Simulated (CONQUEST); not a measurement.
The system is SnO2 (Cassiterite).

```
Sn O
1.0
     3.18650    0.00000    0.00000
     0.00000    4.73800    0.00000
     0.00000    0.00000    4.73800
Sn O
2 4
Cartesian
  1.5933 2.3690 2.3690
  0.0000 0.0000 0.0000
  1.5933 0.9140 0.9140
  0.0000 3.2830 1.4550
  1.5933 3.8240 3.8240
  0.0000 1.4550 3.2830
```

Base run:

| Property | Result |
| --- | --- |
| Program | CONQUEST 1.3 |
| Functional | PBE |
| Potentials or basis | PseudoDojo NC PBE, DZP, grid cutoff 150 Ha |
| k mesh | 8 × 6 × 6 |
| Occupations | fermi-dirac, width 0.05 eV |
| Spin | no spin polarisation |

Its results: band gap on the k mesh 1.04 eV, direct; pressure 17.8 GPa; largest force 0.274 eV/Å.

Task: After a change of settings the same cell gave: band gap on the k mesh 0.25 eV, direct; pressure 29.0 GPa; largest force 0.508 eV/Å. Which change was it?
A. potentials or basis from PseudoDojo NC PBE, DZP, grid cutoff 150 Ha to PseudoDojo NC PBE, SZP, grid cutoff 150 Ha
B. potentials or basis from PseudoDojo NC PBE, DZP, grid cutoff 150 Ha to PseudoDojo NC PBE, DZ, grid cutoff 150 Ha
C. potentials or basis from PseudoDojo NC PBE, DZP, grid cutoff 150 Ha to PseudoDojo NC PBE, SZ, grid cutoff 150 Ha

Result: C.

Caveats: spin-orbit coupling is left out, which moves the levels of the heavy elements; the basis of atomic orbitals isn't converged, which shifts pressures, moduli and gaps; so large a pressure means that the cell lies far from this level's equilibrium, or that cutoff or potentials fall short (some runs); the atomic basis is small (some runs); the pressure on the cell as given is tens of GPa (some runs).

Cost: 4 timed runs behind this (PBE single point) needed 20 s to 1.8 min of wall time each, on one thread of Intel Xeon Platinum 8488C (Sapphire Rapids). Launch command: `Conquest`. The hosts were shared with other jobs, which can slow a run.
